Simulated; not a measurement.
Theory: DFT r2SCAN, scalar-relativistic, plane waves, PAW. Settings: cutoff 500 eV, Γ-centred meshes no coarser than 0.19 Å⁻¹ for metals and 0.3 Å⁻¹ for insulators (2π included), Gaussian smearing.

Temperature and zero-point effects are left out. Only the structures computed here compete, so a lower one can exist. For metals, differences of a few meV/atom aren't resolved. No run is spin-polarised.

16 distinct structures were compared, and 3 of them are shown here.

Problem. Which of these relaxed structures of Na is the lowest in energy?
A.

```xyz
2
Lattice="3.7611 0.0000 0.0000 -1.8806 3.2572 0.0000 0.0000 0.0000 6.1686" Properties=species:S:1:pos:R:3 pbc="T T T"
Na    0.0000    2.1715    1.5421
Na    1.8806    1.0857    4.6264
```

B.

```xyz
12
Lattice="3.5613 2.0561 12.3650 -3.5613 2.0561 12.3650 0.0000 -4.1122 12.3650" Properties=species:S:1:pos:R:3 pbc="T T T"
Na   -1.7700    1.0219    7.9051
Na    0.0000   -2.0438    7.9051
Na    1.7700    1.0219    7.9051
Na    1.7700   -1.0219   29.1899
Na   -1.7700   -1.0219   29.1899
Na    0.0000    2.0438   29.1899
Na   -1.7572    1.0145   13.8455
Na    0.0000   -2.0290   13.8455
Na    1.7572    1.0145   13.8455
Na    1.7572   -1.0145   23.2495
Na   -1.7572   -1.0145   23.2495
Na    0.0000    2.0290   23.2495
```

C.

```xyz
8
Lattice="6.7236 0.0000 0.0000 0.0000 6.7236 0.0000 0.0000 0.0000 6.7236" Properties=species:S:1:pos:R:3 pbc="T T T"
Na    0.0000    0.0000    0.0000
Na    3.3618    1.6809    0.0000
Na    3.3618    5.0427    0.0000
Na    0.0000    3.3618    1.6809
Na    1.6809    0.0000    3.3618
Na    5.0427    0.0000    3.3618
Na    3.3618    3.3618    3.3618
Na    0.0000    3.3618    5.0427
```

Solution. A. The P6_3/mmc (No. 194) one; the nearest of the others lies 17 meV/atom higher.

Timing: 28 of the runs behind this (r2SCAN cell relaxation) needed 5.8 s to 12 min of wall time each (median 64 s), on 1 to 8 threads of various Arm Neoverse and Intel Xeon processors (where recorded). Some hosts were shared, and the program was a development build.
